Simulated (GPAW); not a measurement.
# LaSb (Fm-3m) in GPAW: further runs

Runs on LaSb. Level: LDA. Tasks: band structure, equation of state.

Program: GPAW 26.7.0. These are calculated values, not measurements. Logs are shortened: lines on timing, memory, paths and dates and some standing lists are left out, and cuts for length are marked. The log counts tension as positive stress, the text compression.

### 1 The structure

The structure is cubic, space group Fm-3m (No. 225). The conventional cell has a = 6.490 Å, b = 6.490 Å, c = 6.490 Å, α = 90.00°, β = 90.00°, γ = 90.00°. La (site symmetry m-3m) has 6 Sb at 3.25 Å as nearest neighbours. Sb (site symmetry m-3m) has 6 La at 3.25 Å as nearest neighbours.

### 2 Band structure, LDA

Contents of run.py:

```python
from ase import Atoms
from ase.dft.bandgap import bandgap
from ase.io import write
from ase.units import GPa
from gpaw import GPAW, PW

atoms = Atoms(['La', 'Sb'],
              cell=[[0.0, 3.245, 3.245],
                    [3.245, 0.0, 3.245],
                    [3.245, 3.245, 0.0]],
              scaled_positions=[[0.0, 0.0, 0.0],
                                [0.5, 0.5, 0.5]],
              pbc=True)

calc = GPAW(mode=PW(800),
            xc='LDA',
            kpts={'size': (7, 7, 7), 'gamma': True},
            occupations={'name': 'fermi-dirac', 'width': 0.05},
            nbands=27,
            convergence={'density': 1e-05, 'energy': 1e-05},
            maxiter=150,
            txt='gpaw.txt')
atoms.calc = calc
energy = atoms.get_potential_energy()
forces = atoms.get_forces()
stress = atoms.get_stress()
calc.write('gs.gpw')
write('result.traj', atoms)
print(f'Energy: {energy:.6f} eV')
print('Forces (eV/A):')
print(forces.round(4))
print('Stress (GPa):', (stress / GPa).round(3))
print('Fermi level:', round(calc.get_fermi_level(), 4), 'eV')
print(f'Gap: {bandgap(calc)[0]:.4f} eV, direct: {bandgap(calc, direct=True)[0]:.4f} eV')

path = atoms.cell.bandpath('GXWKGLUWLK,UX', npoints=60, eps=1e-4)
bs_calc = calc.fixed_density(kpts=path, symmetry='off', nbands=42,
                             convergence={'bands': 'CBM+6.0', 'eigenstates': 1e-6}, txt='bands.txt')
bs = bs_calc.band_structure()
bs.write('bs.json')
print(f'Gap on the path: {bandgap(bs_calc)[0]:.4f} eV')
```

Potentials or basis: the program's PAW data sets (release 1.2.1) made for this functional, pw.

The run is started by

```console
$ OMP_NUM_THREADS=1 python run.py
```

gpaw.txt:

```text
__  _  _
 | _ |_)|_||  |
 |__||  | ||/\| - 26.7.0

Input parameters:
  mode=PW(ecut=800.0),
  convergence={'density': 1e-05, 'energy': 1e-05},
  kpts=MonkhorstPack(size=(7, 7, 7), gamma=True),
  maxiter=150,
  nbands=27,
  occupations=Occupations(name='fermi-dirac', width=0.05),
  xc=XC(name='LDA')

Diagonalizing LCAO Hamiltonian
Converting LCAO to pw mode

                 Sb

       La

Atoms  # Å, Bohr magnetons
|   | symbol |        x |        y |        z |    initial magnetic moments |
|---|--------|----------|----------|----------|-----------------------------|
| 0 |     La | 0.000000 | 0.000000 | 0.000000 | ( 0.0000,  0.0000,  0.0000) |
| 1 |     Sb | 3.245000 | 3.245000 | 3.245000 | ( 0.0000,  0.0000,  0.0000) |

Unit cell  # Å
| periodic |        x |        y |        z |  lengths |    angles |
|----------|----------|----------|----------|----------|-----------|
|      yes | 0.000000 | 3.245000 | 3.245000 | 4.589123 | 60.000000 |
|      yes | 3.245000 | 0.000000 | 3.245000 | 4.589123 | 60.000000 |
|      yes | 3.245000 | 3.245000 | 0.000000 | 4.589123 | 60.000000 |

Number of symmetries: 48
Symmetry operations  # r_c * U_cc + t_c -> r_c
|    | kind |            matrix            |
|----|------|------------------------------|
|  0 |  σ   |  1, 0, 0,  1, 0,-1,  1,-1, 0 |
|  1 |  C2  |  1, 0, 0,  1,-1, 0,  1, 0,-1 |
|  2 |  E   |  1, 0, 0,  0, 1, 0,  0, 0, 1 |
|  3 |  σ   |  1, 0, 0,  0, 0, 1,  0, 1, 0 |
|  4 |  C4  |  1, 0,-1,  1, 0, 0,  1,-1, 0 |
|  5 |  S6  |  1, 0,-1,  1,-1, 0,  1, 0, 0 |
|  6 |  σ   |  1, 0,-1,  0, 1,-1,  0, 0,-1 |
|  7 |  C3  |  1, 0,-1,  0, 0,-1,  0, 1,-1 |
|  8 |  S6  |  1,-1, 0,  1, 0, 0,  1, 0,-1 |
|  9 |  C4  |  1,-1, 0,  1, 0,-1,  1, 0, 0 |
| 10 |  C3  |  1,-1, 0,  0,-1, 1,  0,-1, 0 |
| 11 |  σ   |  1,-1, 0,  0,-1, 0,  0,-1, 1 |
| 12 |  σ   |  0, 1, 0,  1, 0, 0,  0, 0, 1 |
| 13 |  C4  |  0, 1, 0,  0, 1,-1, -1, 1, 0 |
| 14 |  C3  |  0, 1, 0,  0, 0, 1,  1, 0, 0 |
| 15 |  S6  |  0, 1, 0, -1, 1, 0,  0, 1,-1 |
| 16 |  C2  |  0, 1,-1,  1, 0,-1,  0, 0,-1 |
| 17 |  σ   |  0, 1,-1,  0, 1, 0, -1, 1, 0 |
| 18 |  S4  |  0, 1,-1,  0, 0,-1,  1, 0,-1 |
| 19 |  C4  |  0, 1,-1, -1, 1, 0,  0, 1, 0 |
| 20 |  C3  |  0, 0, 1,  1, 0, 0,  0, 1, 0 |
| 21 |  σ   |  0, 0, 1,  0, 1, 0,  1, 0, 0 |
| 22 |  S6  |  0, 0, 1,  0,-1, 1, -1, 0, 1 |
| 23 |  C4  |  0, 0, 1, -1, 0, 1,  0,-1, 1 |
| 24 |  S4  |  0, 0,-1,  1, 0,-1,  0, 1,-1 |
| 25 |  C3  |  0, 0,-1,  0, 1,-1,  1, 0,-1 |
| 26 |  C2  |  0, 0,-1,  0,-1, 0, -1, 0, 0 |
| 27 |  S6  |  0, 0,-1, -1, 0, 0,  0,-1, 0 |
| 28 |  S4  |  0,-1, 1,  1,-1, 0,  0,-1, 0 |
| 29 |  C4  |  0,-1, 1,  0, 0, 1, -1, 0, 1 |
| 30 |  C2  |  0,-1, 1,  0,-1, 0,  1,-1, 0 |
| 31 |  σ   |  0,-1, 1, -1, 0, 1,  0, 0, 1 |
| 32 |  C3  |  0,-1, 0,  1,-1, 0,  0,-1, 1 |
| 33 |  S6  |  0,-1, 0,  0, 0,-1, -1, 0, 0 |
| 34 |  S4  |  0,-1, 0,  0,-1, 1,  1,-1, 0 |
| 35 |  C2  |  0,-1, 0, -1, 0, 0,  0, 0,-1 |
| 36 |  C2  | -1, 1, 0,  0, 1, 0,  0, 1,-1 |
| 37 |  S6  | -1, 1, 0,  0, 1,-1,  0, 1, 0 |
| 38 |  S4  | -1, 1, 0, -1, 0, 1, -1, 0, 0 |
| 39 |  C3  | -1, 1, 0, -1, 0, 0, -1, 0, 1 |
| 40 |  S6  | -1, 0, 1,  0, 0, 1,  0,-1, 1 |
| 41 |  C2  | -1, 0, 1,  0,-1, 1,  0, 0, 1 |
| 42 |  C3  | -1, 0, 1, -1, 1, 0, -1, 0, 0 |
| 43 |  S4  | -1, 0, 1, -1, 0, 0, -1, 1, 0 |
| 44 |  C2  | -1, 0, 0,  0, 0,-1,  0,-1, 0 |
| 45 |  i   | -1, 0, 0,  0,-1, 0,  0, 0,-1 |
| 46 |  σ   | -1, 0, 0, -1, 1, 0, -1, 0, 1 |
| 47 |  C2  | -1, 0, 0, -1, 0, 1, -1, 1, 0 |

BZ-sampling:
  Number of BZ points: 343
  Number of IBZ points: 20

  Monkhorst-Pack size: [7, 7, 7]
  Monkhorst-Pack shift: [0, 0, 0]

K-points  # in reciprocal-cell coordinates
|     |                                coordinates |     weight |
|-----|--------------------------------------------|------------|
|   0 | (  0.00000000,   0.00000000,   0.00000000) | 0.00291545 |
|   1 | (  0.14285714,   0.14285714,   0.00000000) | 0.01749271 |
|   2 | (  0.14285714,   0.14285714,   0.14285714) | 0.02332362 |
|   3 | (  0.28571429,   0.14285714,   0.14285714) | 0.03498542 |
|   4 | (  0.28571429,   0.28571429,   0.00000000) | 0.01749271 |
|   5 | (  0.28571429,   0.28571429,   0.14285714) | 0.06997085 |
|   6 | (  0.28571429,   0.28571429,   0.28571429) | 0.02332362 |
|   7 | (  0.42857143,  -0.28571429,  -0.28571429) | 0.03498542 |
|   8 | (  0.42857143,   0.28571429,  -0.42857143) | 0.13994169 |
|   9 | (  0.42857143,   0.28571429,  -0.28571429) | 0.06997085 |
| ... |                                            |            |
|  19 | (  0.42857143,   0.42857143,   0.42857143) | 0.02332362 |

Plane wave coefficients: 3531
Cutoff: 800.0 eV

Spin-components: 1 (collinear spins)
Bands:           27
Projectors:      14
Spin-degeneracy: 2
Datatype:        complex128

Parallelization:
  kpt:    1
  domain: 1
  band:   1

Density:
  Valence electrons: 26.0
  Components: 1
  Grid points: [30 30 30]
  Charge: 0.0  # |e|

Potential:
  Grid points: [30 30 30]

species:
  La:
    name:    Lanthanum
    Z:       57.0
    valence: 11
    core:    46
    charge:  0.0  # [|e|]
    compensation charges:
      type: gauss
      rc: 0.35  # [Å]
      lmax: 2
    cutoffs:
      filter: 1.17  # [Å]
      core: 2.19  # [Å]
    projectors
    | kind |    occ | energy [eV] | rcut [Å] |
    |------|--------|-------------|----------|
    |   5s |  2.000 |     -39.071 |    1.164 |
    |   6s |  2.000 |      -3.813 |    1.164 |
    |   5p |  6.000 |     -22.478 |    1.164 |
    |   6p |  0.000 |      -1.412 |    1.164 |
    |   5d |  1.000 |      -3.204 |    1.164 |
    |   4f |  0.000 |      -4.581 |    1.164 |
    |    d |        |      24.008 |    1.164 |
    |    f |        |      22.631 |    1.164 |

    Using partial waves for La as LCAO basis

  Sb:
    name:    Antimony
    Z:       51.0
    valence: 15
    core:    36
    charge:  0.0  # [|e|]
    compensation charges:
      type: gauss
      rc: 0.36  # [Å]
      lmax: 2
    cutoffs:
      filter: 2.23  # [Å]
      core: 2.23  # [Å]
    projectors
    | kind |    occ | energy [eV] | rcut [Å] |
    |------|--------|-------------|----------|
    |   5s |  2.000 |     -13.069 |    1.154 |
    |   5p |  3.000 |      -4.994 |    1.233 |
    |   4d | 10.000 |     -33.564 |    1.196 |
    |    s |        |      14.142 |    1.154 |
    |    p |        |      22.217 |    1.233 |
    |    d |        |      -6.353 |    1.196 |

    Using partial waves for Sb as LCAO basis

Reference energy: -407071.059217  # eV

eigensolver:
  PPCG
  Converge bands: occupied
  niter=2

density mixing:
  MSR1-Mixer
  Pratt-step length: 0.05
  Maximum mixing coefficient: 0.75
  Old densities: 10
  SVD Regularization: 0.005
  Good broyden scale: 1.0
  Trust region scale: 1.0
  Backstep threshold: 4.0
  History deletion threshold: 6.0
  Fourier metric: weight=20.0, sigma=0.015

occupation numbers:
  Fermi-Dirac:
    width: 0.0500  # eV

poisson solver:
  ecut: 6400.0  # eV

xc functional:
  name: None

convergence criteria:
- Maximum integral of absolute [dens]ity change: 1e-05 electrons / valence electron
- Maximum [total energy] change in last 3 cyles: 1e-05 eV / valence electron
- Maximum integral of absolute [eigenst]ate change: 4e-08 eV^2 / valence electron
maximum number of iterations: 150

SCF iterations
|iter     | |      energy | eigst |  dens |
|---------|-|-------------|-------|-------|
|iter:   1| |  -13.200533 | +0.17 |       |
|iter:   2| |  -13.162190 | -2.51 | -1.30 |
|iter:   3| |  -13.027700 | -2.25 | -1.34 |
|iter:   4| |  -13.029075 | -3.29 | -1.97 |
|iter:   5| |  -13.029386 | -3.73 | -2.34 |
|iter:   6| |  -13.029437 | -5.11 | -3.03 |
|iter:   7| |  -13.029436c| -6.22 | -3.93 |
|iter:   8| |  -13.029436c| -7.34 | -4.53 |
|iter:   9| |  -13.029436c| -8.27c| -4.93 |
|iter:  10| |  -13.029436c| -9.30c| -5.98c|

Converged in 10 steps
Energy contributions relative to reference atoms: (reference = -407071.059217)

Energy contributions:
  Kinetic:           8.861814
  Coulomb:          -8.037977
  Zero:             -0.230531
  External:          0.000000
  Xc:              -13.621402
  Entropy:          -0.002682
  Spinorbit:         0.000000
  ----------------------------
  Free energy:     -13.030777
  Extrapolated:    -13.029436

dipole moment: (-41.345544, -41.345544, -41.345544)  # |e|*Ang

Fermi level: 7.196
Eigenvalues  # (at kpt = [0.000, 0.000, 0.000])
| band index |      eig [eV] | occ [0-2] |
|------------|---------------|-----------|
|          0 |       -25.285 |     2.000 |
|        ... |               |           |
|          2 |       -20.268 |     2.000 |
|          3 |       -20.245 |     2.000 |
|          4 |       -20.245 |     2.000 |
|          5 |       -20.245 |     2.000 |
|          6 |        -8.840 |     2.000 |
|          7 |        -8.840 |     2.000 |
[... 8 lines left out ...]
|         16 |         9.163 |     0.000 |
|         17 |         9.263 |     0.000 |
|        ... |               |           |
|         26 |        14.333 |     0.000 |

No gap
No difference between direct/indirect transitions

Forces  # eV/Ang
|       x |        y |        z |
|---------|----------|----------|
| 0.00000 |  0.00000 |  0.00000 |  # La   0
| 0.00000 | -0.00000 | -0.00000 |  # Sb   1

Stress tensor  # eV/Ang^3
|        x |        y |        z |
|----------|----------|----------|
| 0.014754 | 0.000000 | 0.000000 |
| 0.000000 | 0.014754 | 0.000000 |
| 0.000000 | 0.000000 | 0.014754 |

# Writing to gs.gpw (mode='')
```

Wall time 59 s (1 thread of Intel Xeon 6975P-C (Granite Rapids), shared host); peak memory 0.5 GiB.

Results:

```yaml
Free_energy: -13.0308 eV
Pressure: -2.4 GPa
Band_gap_along_the_path: none (metal or under the smearing width)
```

Levels at the corners of the path, in eV from the Fermi level:
```
point  band 11  band 12  band 13  band 14  band 15  band 16
    Γ     0.27     0.27     0.27     1.33     1.33     1.33
    X    -1.40    -0.20    -0.20    -0.19     2.13     2.16
    W    -1.69    -1.30    -1.30     1.75     1.75     2.18
    K    -1.77    -1.39    -0.93     1.08     2.09     2.10
    Γ     0.27     0.27     0.27     1.33     1.33     1.33
    L    -3.16    -1.57    -1.57     1.86     2.07     2.07
    U    -1.77    -1.39    -0.93     1.08     2.09     2.10
    W    -1.69    -1.30    -1.30     1.75     1.75     2.18
    L    -3.16    -1.57    -1.57     1.86     2.07     2.07
    K    -1.77    -1.39    -0.93     1.08     2.09     2.10
    U    -1.77    -1.39    -0.93     1.08     2.09     2.10
    X    -1.40    -0.20    -0.20    -0.19     2.13     2.16
```

Caveat: one-centre terms of the f shell are cut off; spin-orbit coupling is left out, which moves the levels of the heavy elements.

### 3 Equation of state, LDA

Contents of run.py:

```python
from ase import Atoms
from ase.eos import EquationOfState
from ase.io import Trajectory
from ase.units import GPa
from gpaw import GPAW, PW

atoms = Atoms(['La', 'Sb'],
              cell=[[0.0, 3.245, 3.245],
                    [3.245, 0.0, 3.245],
                    [3.245, 3.245, 0.0]],
              scaled_positions=[[0.0, 0.0, 0.0],
                                [0.5, 0.5, 0.5]],
              pbc=True)

traj = Trajectory('eos.traj', 'w')
volumes, energies = [], []
for x in [0.94, 0.96, 0.98, 1.0, 1.02, 1.04, 1.06]:
    a = atoms.copy()
    a.set_cell(atoms.cell * x**(1 / 3), scale_atoms=True)
    calc = GPAW(mode=PW(800),
                xc='LDA',
                kpts={'size': (7, 7, 7), 'gamma': True},
                occupations={'name': 'fermi-dirac', 'width': 0.05},
                nbands=27,
                convergence={'density': 1e-05, 'energy': 1e-05},
                maxiter=150,
                txt=f'eos-{x:.2f}.txt')
    a.calc = calc
    energies.append(a.get_potential_energy(force_consistent=True))
    volumes.append(a.get_volume())
    p = -a.get_stress()[:3].mean() / GPa
    calc.write(f'eos-{x:.2f}.gpw')
    traj.write(a)
    print(f'{x:.2f} {volumes[-1]:10.4f} A^3 {energies[-1]:14.6f} eV {p:9.3f} GPa', flush=True)

v0, e0, B = EquationOfState(volumes, energies, eos='birchmurnaghan').fit()
print(f'V0 = {v0:.4f} A^3, E0 = {e0:.6f} eV, B0 = {B / GPa:.2f} GPa')
```

Potentials or basis: the program's PAW data sets (release 1.2.1) made for this functional, pw.

The run is started by

```console
$ OMP_NUM_THREADS=1 python run.py
```

Run time: 2 min. Hardware: 1 thread of Intel Xeon 6975P-C (Granite Rapids), shared host; peak memory 0.39 GiB.

Results (log left out):

* Equilibrium volume: 32.77 Å³/atom
* Bulk modulus: 62 GPa
* Pressure derivative of the bulk modulus: 4.3

Energy against volume, from the lowest point:
| volume (Å³/atom) | energy (meV/atom) |
| --- | --- |
| 32.120 | 2.56 |
| 32.803 | 0.00 |
| 33.487 | 2.89 |
| 34.170 | 10.66 |
| 34.853 | 22.82 |
| 35.537 | 38.90 |
| 36.220 | 58.50 |

Caveat: one-centre terms of the f shell are cut off. The run has no spin-orbit coupling, so splittings on La, Sb are missing.
